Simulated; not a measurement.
# Fe3Ge (Fm-3m): relaxation of cell and atoms with PBEsol

Aim: the relaxation of cell and atoms of Fe3Ge with PBEsol.

All numbers are computed with an electronic-structure code; they aren't measurements. Logs are shortened: lines on timing, memory, paths and dates and some standing lists are left out, and cuts for length are marked.

## (1) The crystal as given

Symmetry: Fm-3m, No. 225, cubic system. The conventional cell has a = 5.751 Å, b = 5.751 Å, c = 5.751 Å, α = 90.00°, β = 90.00°, γ = 90.00°. Ge (site symmetry m-3m) has 8 Fe at 2.49 Å as nearest neighbours. Around Fe (site symmetry -43m) lie 4 Ge at 2.49 Å and 4 Fe at 2.49 Å. Fe (site symmetry m-3m) has 8 Fe at 2.49 Å as nearest neighbours.

The cell comes from a database or a generator and needn't be the stable form of this composition.

## (2) Relaxation of cell and atoms, PBEsol, collinear spin, ferromagnetic start, target pressure 30 GPa, at which the enthalpy is minimised

input.yaml reads:

```yaml
crystal:
  lattice:
    - [0.0, 2.8755854299, 2.8755854299]
    - [2.8755854299, 0.0, 2.8755854299]
    - [2.8755854299, 2.8755854299, 0.0]
  atoms:
    - { symbol: Ge, position: [0.0, 0.0, 0.0] }
    - { symbol: Fe, position: [0.75, 0.75, 0.75], spin: 3.0 }
    - { symbol: Fe, position: [0.25, 0.25, 0.25], spin: 3.0 }
    - { symbol: Fe, position: [0.5, 0.5, 0.5], spin: 3.0 }
hamiltonian:
  xc: pbesol
  pseudopotentials: { kind: paw }
magnetization:
  spin_polarized: true
kpoints:
  mp_grid: { grid: [8, 8, 8] }
scf:
  occupations: { method: fermi_dirac, width: 0.05 }
output:
  forces: true
  stress: true
  eigenvalues: true
relax:
  f_tol: 0.01
  max_steps: 40
  cell: { stress_tol: 0.05, p_target: 30.0 }
```

Potentials or basis: built-in PAW.

Launch:

```bash
> dft run input.yaml --threads 2 --pin off --max-ram 5632MiB --backend cpu --events-out ev --progress --plain --runs-dir out
```

Log:

```text
Warning: RAYON_NUM_THREADS=2 ignored (pool sized by the plan → 2); use --threads N
Engine: dft, x86_64-unknown-linux-gnu
Pseudopotentials: kind: paw
Pseudopotential: Ge, paw, valence charge 14, recommended cutoff 420 eV (normal), Ge.paw
Pseudopotential: Fe, paw, valence charge 16, recommended cutoff 420 eV (normal), Fe.paw
Functional definition: PBEsol
  exchange = pbesol_x
  correlation = pbesol_c
Crystal: 4 atoms, lattice volume = 47.556 Å³
Basis set: ecut = 420 eV, 941 PW (Γ), exchange–correlation on 60×60×60 points (8 copies of the dense FFT grid, shifted against one another)
Bands: 43, of which v1, the nominal top of the filled ones, is band 31 counted from 1 (30 counted from 0)
Symmetry: 48 space group operations
Space group: Fm-3m (ITA 225), of the structure as read, at distance tolerance 3.6e-5 Å
Magnetic group: BNS 225.116 (UNI 1618), of the structure as read, at distance tolerance 3.6e-5 Å
k-points: 29 of 512
Non-local potential: Ge, projectors of the file, l = 0: 2, l = 1: 2, l = 2: 3, l = 3: 1
Non-local potential: Fe, projectors of the file, l = 0: 3, l = 1: 2, l = 2: 3, l = 3: 1
PAW form: soft (Blöchl's): semilocal exchange-correlation on the pseudo side does not see the compensation charge
PAW frozen core: Ge, regenerated for the run's functional, and the local potential with it (the file was generated under x = pbe(κ = 0.804, μ = 0.2195149727645171), c = pbe(β = 0.06672455060314922))
PAW frozen core: Fe, regenerated for the run's functional, and the local potential with it (the file was generated under x = pbe(κ = 0.804, μ = 0.2195149727645171), c = pbe(β = 0.06672455060314922))
PAW one-centre angular grid: Ge, 590 points (default); XC on 64 Gauss nodes
PAW one-centre angular grid: Fe, 590 points (default); XC on 64 Gauss nodes
Initial density: superposition of atomic densities (chi_scale 0.1, normalization cell)
Starting moments: Σ|m| = 9 μB on 3 of 4 sites
Initial wavefunctions: pseudopotential atomic-orbital guess
Functional: x = pbesol(κ = 0.804, μ = 0.12345679012345678), c = pbesol(β = 0.046)
SCF iter   1: F=—  HF=-17598.560539 eV  |F-HF|=—  |Δ(HF+E_count)|=         —  Δρ=5.90e-2 (↑5.90e-2 ↓4.52e-2)  dr2=2.57e0  dr2_m=2.81e-1  M=7.453 μB ∫|m|=7.767 μB  β_m=0.30  ethr=3.10e-3  ⟨swp⟩=5.3  Hψ=8129  notcnv=0  defer=11
Mixer restart at iter 1: flushing history
preconditioner: auto → Kerker (q_TF=auto, 2.852 Å⁻¹)  [metal: Δε(μ)=0.016 eV  Ē_g=14.037 eV  σ=0.050 eV  W_gap=0.08  n_scr=14 (ndim 8)  ℏωp=33.2 eV  f_vac=0.000  D(μ)=4.33/eV (n_scr^D=58)]
spin=Collinear: Kerker preconditioning applied to the charge; magnetization (m = ρ↑ − ρ↓) channel mixes plain (no charge-response kernel on spin).
[... 99 lines left out ...]
Per-site moments (μB) at R_I (Å): [(-0.018860855364324976, 0.9707594703150301), (1.0464916475569863, 0.9707594703150301), (1.046491647556987, 0.9707594703150302), (2.363955922927525, 0.9707594703150302)]
Free energy (F): -17600.298313 eV
Harris-Foulkes:  -17600.298313 eV  (|F-HF|=0.00e0)
Internal energy: -17600.266250 eV  (E = F + TS)
E sigma→0 (E₀):  -17600.282281 eV
Entropy (-TS):   -0.032063 eV (-8.016 meV/atom)
Fermi energy:    21.973183 eV
--- Per-component energies (eV) ---
  E_band       = -451.058350
  E_kinetic    = 1193.123819
  E_local      = -7360.133541  (includes V_loc(G=0)·N_el)
  E_nonlocal   = 1079.276171
  E_hartree    = 3189.600244
  E_xc         = -436.181723
  E_vxc        = -532.212543  (∫ρ·V_xc dr)
  E_paw        = -5986.633798  (= ΣΔE_a)
  E_vpaw       = -1210.315736  (= ΣTr[D̂ρ^β])
  E_aug_tail   = 0.002998  (compensation charges beyond the density's cutoff)
  E_ewald      = -9280.775960
  E_core_change = 1.455541  (= ΣΔE_core)
  E_smearing   = -0.032063  (= −TS)
  E_closure    = -0.000000  (closes the sum)
  Σ components = -17600.298313   (vs F -17600.298313, Δ=0.00e0)
--- Forces (eV/Å), atoms counted from 1 ---
  atom   1  Ge     0.00000000    -0.00000000     0.00000000
  atom   2  Fe    -0.00000000     0.00000000     0.00000000
  atom   3  Fe     0.00000000    -0.00000000    -0.00000000
  atom   4  Fe     0.00000000    -0.00000000     0.00000000
  max |Σ_I F_I| component: 5.09e-17 eV/Å
--- Stress (GPa, compression-positive) ---
       29.995297       0.000000      -0.000000
        0.000000      29.995297      -0.000000
       -0.000000      -0.000000      29.995297
  P = ⅓ Tr σ = 29.9953 GPa (299.953 kbar)
--- Band table (eV; the first three rows and the last of 58) ---
  k-point 0 ↑: bands = ["-66.4731", "-65.0600", "-65.0333", "-32.6898", "-32.6898", "-32.6898", "-31.3440", "-31.3440", "-31.3440", "-31.2314", "-31.2314", "-31.2314", "-2.6040", "-2.6040", "-2.6040", "-2.5738", "-2.5738", "8.8252", "16.9371", "16.9371", "17.0331", "17.0331", "17.0331", "18.3907", "18.3907", "18.3907", "20.7802", "20.7802", "21.5126", "21.5126", "21.5126", "21.8897", "21.8897", "25.5553", "26.7886", "26.7886", "26.7886", "28.5109", "28.5109", "28.5109", "31.4774", "31.4774", "31.4774"]
  k-point 1 ↑: bands = ["-66.4725", "-65.0594", "-65.0345", "-32.6912", "-32.6912", "-32.6901", "-31.3393", "-31.3393", "-31.3358", "-31.2405", "-31.2348", "-31.2348", "-2.6049", "-2.6036", "-2.6036", "-2.5728", "-2.5728", "9.0572", "16.6348", "16.6348", "16.7574", "17.5127", "17.5127", "18.3350", "18.3711", "18.3711", "20.7473", "20.7473", "21.1827", "21.3173", "21.3173", "21.8865", "21.8865", "25.2098", "26.5473", "26.6090", "26.6090", "28.5391", "28.5975", "28.5975", "31.4513", "31.4513", "32.1639"]
  k-point 2 ↑: bands = ["-66.4711", "-65.0572", "-65.0379", "-32.6945", "-32.6945", "-32.6905", "-31.3264", "-31.3264", "-31.3167", "-31.2623", "-31.2446", "-31.2446", "-2.6070", "-2.6026", "-2.6026", "-2.5705", "-2.5705", "9.7132", "15.9744", "16.4748", "16.4748", "18.0380", "18.0380", "18.1476", "18.4424", "18.4424", "20.6252", "20.6252", "20.7021", "20.9685", "20.9685", "21.7505", "21.7505", "23.8586", "26.2856", "26.3560", "26.3560", "28.2811", "28.2811", "29.7888", "32.2259", "32.2259", "32.8543"]
  k-point 28 ↓: bands = ["-63.8165", "-63.8165", "-63.6886", "-30.3360", "-30.2215", "-30.2215", "-30.1672", "-30.0334", "-30.0328", "-29.8415", "-29.8415", "-29.7941", "-2.6111", "-2.6111", "-2.6004", "-2.5815", "-2.5725", "11.8430", "15.9091", "15.9091", "17.1917", "18.6250", "19.5768", "19.5768", "19.8417", "20.6345", "20.6345", "21.0205", "21.7150", "22.6048", "22.6811", "22.6811", "22.7379", "23.5976", "23.5976", "23.6060", "29.4223", "30.7137", "31.5689", "31.5689", "36.4755", "36.4755", "37.5511"]
--- Relaxed structure (4 steps of the walk, 4 accepted, 1 SCFs on fresh bases) ---
  F+E_penalty+E_count = -17600.29831270 eV   max|allowed force component| = 1.330e-16 eV/Å   (the final SCF, on the basis selected at the relaxed cell)
  cell:  # Å, volume = 40.1330 Å³
    - [1.9362413725003242e-33, 2.7174217769927815, 2.7174217769927815]
    - [2.7174217769927815, -3.5667604230269114e-34, 2.7174217769927815]
    - [2.7174217769927815, 2.7174217769927815, -4.585834829606032e-34]
  atoms:
    - { symbol: Ge, position: [-1.2573443862674383e-33, 9.97706362355126e-34, 9.251934672730575e-34] }
    - { symbol: Fe, position: [0.7500000000000001, 0.7500000000000001, 0.7500000000000001] }
    - { symbol: Fe, position: [0.25, 0.25, 0.25] }
    - { symbol: Fe, position: [0.5, 0.5, 0.5] }
```

Run time: 23 s. Hardware: 2 threads of Intel Xeon Platinum 8259CL at 2.50GHz (Skylake/Cascade Lake), shared host; peak memory 0.49 GiB.

What came out:

```yaml
Free_energy: -17600.2983 eV
Relaxed_volume: 10.03 Å³/atom
Relaxed_cell: a = 3.843 Å, b = 3.843 Å, c = 3.843 Å, α = 60.00°, β = 60.00°, γ = 60.00°
Space_group_after_relaxing_to_0.05_Å: Fm-3m (No. 225)
Energy_change_on_relaxing_the_enthalpy_is_what_falls: +67.8 meV/atom
Ionic_steps: 5
Pressure_after_relaxing: 30.0 GPa
Band_gap_on_the_k_mesh: none (metal or under the smearing width)
Net_moment: 4.42 μB per cell
Absolute_moment: 4.64 μB per cell
Site_moments: Ge -0.02; Fe +1.05, +2.36 μB
```

Step by step:
```tsv
step	energy change (eV)	largest force (eV/Å)	volume (Å³)
1	0.0000	0.0000	47.56
2	0.1540	0.0000	40.80
3	0.3018	0.0000	39.95
4	0.2668	0.0000	40.13
5	0.2711	0.0000	40.13
```

Final structure:
```xyz
4
Lattice="0.0000 2.7174 2.7174 2.7174 0.0000 2.7174 2.7174 2.7174 0.0000" Properties=species:S:1:pos:R:3 pbc="T T T"
Ge    0.0000    0.0000    0.0000
Fe    4.0761    4.0761    4.0761
Fe    1.3587    1.3587    1.3587
Fe    2.7174    2.7174    2.7174
```

Caveat: the volume moved by over 15 %; the plane-wave basis is chosen anew once the cell has moved, so the energies of steps on either side of that aren't comparable; the PAW data sets come from PBE, with cores solved anew for the run's functional, which leaves a small shift of forces and pressure.
